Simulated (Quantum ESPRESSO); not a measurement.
Input of a Quantum ESPRESSO 7.5 run:

Contents of run.py:

```python
import numpy as np
from ase.calculators.espresso import Espresso, EspressoProfile
from ase.io import read

atoms = read('Ge2Mo.xyz')

input_data = {
    'control': {'calculation': 'scf', 'prefix': 'pwscf', 'outdir': './tmp', 'tprnfor': True, 'tstress': True, 'disk_io': 'nowf'},
    'system': {'ecutwfc': 45.0, 'ecutrho': 360.0, 'nbnd': 30, 'occupations': 'smearing', 'smearing': 'fd', 'degauss': 0.00367493},
    'electrons': {'conv_thr': 6e-10, 'electron_maxstep': 120, 'mixing_beta': 0.5},
}
pseudopotentials = {'Ge': 'ge_pbesol_v1.4.uspp.F.UPF', 'Mo': 'mo_pbesol_v1.uspp.F.UPF'}
profile = EspressoProfile(command='mpirun -n 2 pw.x -nk 2', pseudo_dir='pseudo')
dft = Espresso(profile=profile, input_data=input_data, pseudopotentials=pseudopotentials, kpts=(11, 11, 11), koffset=(0, 0, 0))
atoms.calc = dft

print(f'energy {atoms.get_potential_energy():.8f} eV')
print('forces (eV/A)')
print(np.round(atoms.get_forces(), 6))
print('stress (eV/A^3, Voigt)')
print(np.round(atoms.get_stress(), 8))
print(f'Fermi level {dft.get_fermi_level():.4f} eV')
```

File Ge2Mo.xyz:

```xyz
3
Lattice="-1.6600964644 1.6600964644 4.0931896642 1.6600964644 -1.6600964644 4.0931896642 1.6600964644 1.6600964644 -4.0931896642" Properties=species:S:1:pos:R:3 pbc="T T T"
Mo     0.0000000000      0.0000000000      0.0000000000
Ge     0.0000000000      0.0000000000      2.7696625986
Ge     0.0000000000      0.0000000000      5.4167167298
```

Potentials or basis: GBRV 1.5 PBEsol.

Command:

```bash
$ OMP_NUM_THREADS=1 python run.py
```

(1) What does it give for the largest force?

(2) Predict the band gap on the k mesh.

(3) Predict the pressure.

Results:

(1) 0.060 eV/Å.

(2) none (metal or under the smearing width).

(3) -2.7 GPa.

Cost: the PBEsol single point behind this (3 atoms in its input) took 72 s of wall time on 2 MPI ranks of Arm Neoverse V2. The host was shared, so the time is rough.
